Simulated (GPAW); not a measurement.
Wanted: an ASE script for a GPAW 26.7.0 run.

```
Task                : relaxation of cell and atoms
Functional          : PBEsol
Dispersion          : D3
Potentials or basis : PAW data sets generated in the run's folder for this functional
Cutoff              : 600 eV
Basis               : pw
k mesh              : 6 × 6 × 6
Occupations         : fermi-dirac, width 0.05 eV
Spin                : collinear spin, ferromagnetic start
Starting moments    : [2.0, 2.0, 2.0, 0.0] μB
Maxiter             : 150
Optimizer           : BFGS
Fmax                : 0.02 eV/Å
Max steps           : 60
Convergence         : density=1e-05 forces=0.0001
```

The system is AlCo3.

```
Co Al
1.0
     3.57495    0.00000    0.00000
     0.00000    3.57495    0.00000
     0.00000    0.00000    3.57495
Co Al
3 1
Direct
  0.00000 0.50000 0.50000
  0.50000 0.00000 0.50000
  0.50000 0.50000 0.00000
  0.00000 0.00000 0.00000
```

The cell comes from a database or a generator and needn't be the stable form of this composition.

One way to write it, as run:

run.py

```python
from ase import Atoms
from ase.calculators.mixing import SumCalculator
from ase.filters import FrechetCellFilter
from ase.io import write
from ase.optimize import BFGS
from dftd3.ase import DFTD3
from gpaw import GPAW, PW, setup_paths

setup_paths.insert(0, '.')

atoms = Atoms(['Co', 'Co', 'Co', 'Al'],
              cell=[[3.574948, 0.0, 0.0],
                    [0.0, 3.574948, 0.0],
                    [0.0, 0.0, 3.574948]],
              scaled_positions=[[0.0, 0.5, 0.5],
                                [0.5, 0.0, 0.5],
                                [0.5, 0.5, 0.0],
                                [0.0, 0.0, 0.0]],
              pbc=True)
atoms.set_initial_magnetic_moments([2.0, 2.0, 2.0, 0.0])

calc = GPAW(mode=PW(600),
            xc='PBEsol',
            kpts={'size': (6, 6, 6), 'gamma': True},
            occupations={'name': 'fermi-dirac', 'width': 0.05},
            nbands=32,
            convergence={'density': 1e-05, 'forces': 0.0001},
            maxiter=150,
            txt='gpaw.txt')
atoms.calc = SumCalculator([calc, DFTD3(method='pbesol', damping='d3zero')])
opt = BFGS(FrechetCellFilter(atoms), trajectory='relax.traj', logfile='-')
done = opt.run(fmax=0.02, steps=60)
calc.write('gs.gpw')
write('result.traj', atoms)
print('Converged:', done)
print('Cell:', atoms.cell.cellpar().round(4))
print('Volume:', round(atoms.get_volume(), 4))
print(atoms.get_scaled_positions().round(5))
```

Potentials or basis: PAW data sets generated in the run's folder for this functional, pw.

Launch:

```sh
$ gpaw-setup -f PBEsol Al Co
$ OMP_NUM_THREADS=1 python run.py
```

Results of the run:

- Relaxed volume: 10.71 Å³/atom
- Relaxed cell: a = 3.499 Å, b = 3.499 Å, c = 3.499 Å, α = 90.00°, β = 90.00°, γ = 90.00°
- Space group after relaxing (to 0.05 Å): Pm-3m (No. 221)
- Energy gained by relaxing: 24.3 meV/atom
- Ionic steps: 4
- Pressure after relaxing: -0.1 GPa
- Band gap on the k mesh: none (metal or under the smearing width)
- Net moment: 3.65 μB per cell
- Site moments: Co +1.24; Al -0.05 μB
- Dispersion energy per atom: -0.293 eV

Caveat: each step starts from the last one's moments, so a moment once lost doesn't come back; the real-space grid changes only in steps as the cell moves; pairwise dispersion overbinds metals, which lowers pressure and volume.

Wall time 2.9 min on 1 thread of Arm Neoverse V1 (shared host), peak memory 0.27 GiB.
